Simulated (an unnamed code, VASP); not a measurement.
## PtSe2 (Sudovikovite), level by level in two programs

```xyz
3
Lattice="3.6737 0.0000 0.0000 -1.8368 3.1815 0.0000 0.0000 0.0000 4.9936" Properties=species:S:1:pos:R:3 pbc="T T T"
Pt    0.0000    0.0000    0.0000
Se    1.8368    1.0605    3.7452
Se    0.0000    2.1210    1.2484
```

Single points on this cell with VASP 6.6.1 and the unnamed code. Each row is one pair of runs. Alike in all rows: spin: off; k mesh: 8 × 8 × 5; smearing: fermi-dirac, width 0.05 eV; the unnamed code's potentials, cutoff: unnamed-code PAW, 420 eV.

| level | VASP's potentials, cutoff | gap on the k mesh at the Fermi level (eV), VASP | gap on the k mesh at the Fermi level (eV), the unnamed code | pressure (GPa), VASP | pressure (GPa), the unnamed code | largest component of the traceless stress (GPa), VASP | largest component of the traceless stress (GPa), the unnamed code |
| --- | --- | --- | --- | --- | --- | --- | --- |
| RPBE | VASP PAW PBE potentials, release 64 (Pt, Se), 520 eV | none | none | 16.4 | 16.5 | 2.80 | 2.80 |
| BLYP+D4 | VASP PAW PBE potentials, release 64 (Pt, Se), 520 eV | none | none | 14.5 | 13.7 | 3.67 | 3.45 |
| LDA | VASP PAW LDA potentials, release 64 (Pt, Se), 520 eV | none | none | 6.0 | 5.5 | 2.28 | 2.14 |
| PBE+D3(BJ) | VASP PAW PBE potentials, release 64 (Pt, Se), 520 eV | none | none | 9.7 | 9.7 | 2.88 | 2.86 |
| PBEsol+D4 | VASP PAW PBE potentials, release 64 (Pt, Se), 520 eV | none | none | 6.1 | 5.9 | 2.55 | 2.50 |

Pressure (GPa): the two programs differ by at most 0.82; largest component of the traceless stress (GPa): the two programs differ by at most 0.22.

A gap of «none» marks a metal or a gap that the smearing closes.

Caveats: pairwise dispersion overbinds metals, which lowers pressure and volume (some rows); forces of over 1 eV/Å show positions far from the minimum, so gaps and moduli don't describe the material at rest (some rows); so large a pressure means that the cell lies far from this level's equilibrium, or that cutoff or potentials fall short (VASP); the potentials were made for another functional, which shifts forces and pressure (VASP); the PAW data sets were made with another functional, which shifts forces and pressure a little (VASP); the PAW data sets come from PBE, with cores solved anew for the run's functional, which leaves a small shift of forces and pressure (unnamed code).

Wall times: PBE+D3(BJ) single point in the unnamed code, 1.5 s on 2 threads; PBEsol+D4 single point in the unnamed code, 1.7 s on 2 threads; BLYP+D4 single point in the unnamed code, 2.1 s on 2 threads. Between them, the runs used 1 to 2 threads of various Arm Neoverse and Intel Xeon processors. The times give a sense of scale, and aren't a controlled comparison. The hosts were shared with other jobs. The unnamed code was a development build.
